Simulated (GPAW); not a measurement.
Here is a GPAW 26.7.0 calculation.

Contents of run.py:

```python
from ase import Atoms
from ase.dft.bandgap import bandgap
from ase.io import write
from ase.units import GPa
from gpaw import GPAW, PW, setup_paths

setup_paths.insert(0, '.')

atoms = Atoms(['Ru', 'Si'],
              cell=[[2.91612407, 0.0, 0.0],
                    [0.0, 2.91612407, 0.0],
                    [0.0, 0.0, 2.91612407]],
              scaled_positions=[[-0.006762, -0.012727, -0.007511],
                                [0.496187, 0.512719, 0.509741]],
              pbc=True)

calc = GPAW(mode=PW(600),
            xc='PBEsol',
            kpts={'size': (9, 9, 9), 'gamma': True},
            occupations={'name': 'fermi-dirac', 'width': 0.05},
            nbands=20,
            convergence={'density': 1e-05, 'energy': 1e-05},
            maxiter=150,
            txt='gpaw.txt')
atoms.calc = calc
energy = atoms.get_potential_energy()
forces = atoms.get_forces()
stress = atoms.get_stress()
calc.write('gs.gpw')
write('result.traj', atoms)
print(f'Energy: {energy:.6f} eV')
print('Forces (eV/A):')
print(forces.round(4))
print('Stress (GPa):', (stress / GPa).round(3))
print('Fermi level:', round(calc.get_fermi_level(), 4), 'eV')
print(f'Gap: {bandgap(calc)[0]:.4f} eV, direct: {bandgap(calc, direct=True)[0]:.4f} eV')
```

Potentials or basis: PAW data sets generated in the run's folder for this functional, pw.

Command:

```sh
$ gpaw-setup -f PBEsol Ru Si
$ OMP_NUM_THREADS=1 python run.py
```

**Question.** What does it give for the band gap on the k mesh?

**Answer.** None (metal or under the smearing width).

**Question.** Estimate the pressure.

**Answer.** 0.5 GPa.

**Question.** What does it give for the largest force?

**Answer.** 0.460 eV/Å.

Forces on the atoms (eV/Å):
```
Ru   0.044  0.378  0.258
Si  -0.044 -0.378 -0.258
```

Cost: the PBEsol single point behind this (2 atoms in its input) needed 3.7 min of wall time on one thread of Intel Xeon at 2.5 GHz (Skylake/Cascade Lake). The host was shared with other jobs.
